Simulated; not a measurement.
Set up this calculation, as the native input.

```yaml
Task: band structure
Functional: BLYP
Potentials_or_basis: built-in PAW
Cutoff: "420 eV (not typed: the program's choice for these potentials)"
k_mesh: 7 × 7 × 6
Occupations: methfessel-paxton, width 0.05 eV
Spin: spin-orbit coupling, no magnetisation
Path: "[[\"G\", \"X\", \"M\", \"G\", \"Z\", \"R\", \"A\", \"Z\"], [\"X\", \"R\"], [\"M\", \"A\"]]"
Points_for_each_segment_of_the_path: 14
```

The system is TaRu.

```
Ta Ru
1.0
     3.05300    0.00000    0.00000
     0.00000    3.05300    0.00000
     0.00000    0.00000    3.38900
Ta Ru
1 1
Direct
  0.49078 0.50672 0.49980
  0.99892 0.01591 0.00501
```

The cell isn't the ideal one: atoms moved at random, drawn with an rms of 0.05 Å.

One way to write it, as run:

input.yaml

```yaml
crystal:
  lattice:
    - [3.053, 0.0, 0.0]
    - [0.0, 3.053, 0.0]
    - [0.0, 0.0, 3.389]
  atoms:
    - { symbol: Ta, position: [0.490783, 0.506719, 0.499798] }
    - { symbol: Ru, position: [-0.001076, 0.015914, 0.00501] }
hamiltonian:
  xc: blyp
  pseudopotentials: { kind: paw_fr }
magnetization:
  noncollinear: true
  spin_orbit: true
kpoints:
  mp_grid: { grid: [7, 7, 6] }
  band_path:
    path:
      - [[0.0, 0.0, 0.0], [0.0, 0.5, 0.0], [0.5, 0.5, 0.0], [0.0, 0.0, 0.0], [0.0, 0.0, 0.5], [0.0, 0.5, 0.5], [0.5, 0.5, 0.5], [0.0, 0.0, 0.5]]
      - [[0.0, 0.5, 0.0], [0.0, 0.5, 0.5]]
      - [[0.5, 0.5, 0.0], [0.5, 0.5, 0.5]]
    npoints: 14
scf:
  occupations: { method: methfessel_paxton, width: 0.05 }
  n_extra_bands: 6
output:
  forces: true
  stress: true
  eigenvalues: true
  fatbands: false
```

Potentials or basis: built-in PAW.

Launch:

```sh
$ dft run input.yaml --threads 1 --pin off --max-ram 2560MiB --backend cpu --events-out ev --progress --plain --runs-dir out
```

Results of the run:

```json
{"Pressure": "11.9 GPa", "Largest force": "0.174 eV/Å", "Band gap on the k mesh": "none (metal or under the smearing width)"}
```

Caveat: the PAW data sets come from PBE, with cores solved anew for the run's functional, which leaves a small shift of forces and pressure.

Wall time 67 s on 1 thread of Arm Neoverse V1, on a shared host, peak memory 0.59 GiB.
